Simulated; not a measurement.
Clean, relaxed (100) surface of GaSb, space group F-43m (No. 216) (top face towards +c; atoms held fixed, by place in the list: 1, 2, 3):

```
CELL_PARAMETERS angstrom
4.32129 0.00000 0.00000
0.00000 4.32129 0.00000
0.00000 0.00000 24.63904
ATOMIC_POSITIONS crystal
Sb 0.00000 0.50000 0.34498
Ga 0.50000 0.50000 0.40699
Sb 0.50000 0.00000 0.46900
Ga 0.00000 0.00000 0.53030
Sb 0.00000 0.50000 0.59318
Ga 0.50000 0.50000 0.65896
```

Theory: DFT PBEsol, scalar-relativistic, plane waves, PAW. Plane waves to 420 eV, a k mesh through Γ of 7×7×1 on the computed 6-atom cell and Gaussian smearing (0.10 eV); no spin polarisation. The cell repeats along c with a dipole correction in the vacuum.

The adsorption energy is E(slab + adsorbate) − E(slab) − E(free adsorbate, spin-polarised where open-shell). With the adsorbate the cell is lengthened along c to keep the vacuum.

(1) CO is put at the bridge (Ga-Ga) at (0.50, 0.00) site, one adsorbate per 18.7 Å². What structure does it relax to?

Each end is the local minimum or symmetric point that its start leads to. The slab is only 7.6 Å thick, so the energies aren't converged with thickness.

Answers

(1) E_ads = -0.90 eV. Contacts: C–Ga 2.45 Å. Bonds within the adsorbate: C–O 1.16 Å.

```xyz
8
Lattice="4.3213 0.0000 0.0000 0.0000 4.3213 0.0000 0.0000 0.0000 27.7890" Properties=species:S:1:pos:R:3 pbc="T T T"
Sb    0.0000    2.1606    8.5000
Ga    2.1606    2.1606   10.0278
Sb    2.1606    0.0000   11.5556
Ga    0.0000    0.0000   13.0625
Sb    0.0000    2.1606   14.6123
Ga    2.1606    2.1606   16.1478
C     2.1606    4.3213   17.2962
O     2.1606    4.3213   18.4583
```

Wall time of the runs, where recorded: PBEsol cell relaxation (2 atoms), 30 s on one thread; PBEsol relaxation (4 runs, 2 to 8 atoms), 42 s to 3.4 min each on 1 to 2 threads. They ran on Arm Neoverse V2 or Intel Xeon at 2.5 GHz (Skylake/Cascade Lake), where recorded. Launch command of the longest: `dft run input.yaml --threads 2 --pin off --max-ram 5120MiB --backend cpu --events-out ev --progress --plain --runs-dir out`. This isn't a like-for-like benchmark. Some hosts were shared, so the times are rough. The program was a development build.
